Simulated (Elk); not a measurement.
# Cs₃Bi: Fourier components of the all-electron density

```
CELL_PARAMETERS angstrom
0.00000 4.69659 4.69659
4.69659 0.00000 4.69659
4.69659 4.69659 0.00000
ATOMIC_POSITIONS crystal
Cs 0.25000 0.25000 0.25000
Cs 0.75000 0.75000 0.75000
Cs 0.50000 0.50000 0.50000
Bi 0.00000 0.00000 0.00000
```

Atom numbers follow the list: Cs1, Cs2, Cs3, Bi4.

The cell is the one relaxed in the Materials Project (mp-635413), not relaxed further here; entries there can be hypothetical.

No spin–orbit coupling, which matters for the heavy atoms here.

Method: DFT, PBE, all-electron APW+lo, Dirac cores, scalar-relativistic bands in Elk 11.2.3 with local patches.

Numerical set-up: a Γ-centred 6×6×6 k mesh, Fermi–Dirac smearing of 0.0272 eV, R·Kmax = 8 on the mean sphere radius, lmax = 10, no spin polarisation; Elk's stock basis has no local orbital for empty d or f shells, so empty levels can lie too high; no run of a second program bears this one out, and levels, gaps and moments can depend on Elk's basis and start.

|F| is in electrons for the cell listed above (4 atoms), for atoms at rest (no thermal factor, no anomalous dispersion); h k l refer to that cell's reciprocal vectors, one member of each set of equal d and |F|.

```tsv
h k l	count	d (Å)	sin θ/λ (1/Å)	F modulus (e)
1 1 1	8	5.4232	0.092	28.30
0 1 1	6	4.6966	0.106	27.92
1 1 2	12	3.3210	0.151	215.99
2 1 0	24	2.8322	0.177	26.45
2 2 2	8	2.7116	0.184	26.27
0 2 2	6	2.3483	0.213	?
1 0 -2	24	2.1549	0.232	25.63
2 1 -1	24	2.1004	0.238	25.60
3 1 0	24	1.9174	0.261	?
0 3 2	24	1.8077	0.277	24.92
0 3 0	8	1.8077	0.277	25.05
0 2 -2	12	1.6605	0.301	175.90
2 -2 -1	48	1.5877	0.315	24.22
0 3 -1	24	1.5655	0.319	24.08
0 3 3	6	1.5655	0.319	24.10
1 4 3	24	1.4852	0.337	168.02
1 1 -3	24	1.4324	0.349	23.40
2 -2 -2	24	1.4161	0.353	?
0 4 0	8	1.3558	0.369	161.37
4 1 4	24	1.3153	0.380	22.77
```

Fill in the row 3 1 0.

|F| = 185.59 e.

Fill in the row 0 2 2.

|F| = 198.20 e.

Fill in the row 2 -2 -2.

|F| = 23.36 e.

What is F(000)?

The number of electrons in the cell, 248.

Cost: the Elk run behind this (4 atoms in its input) took 2.3 min of wall time on one thread (processor not recorded).
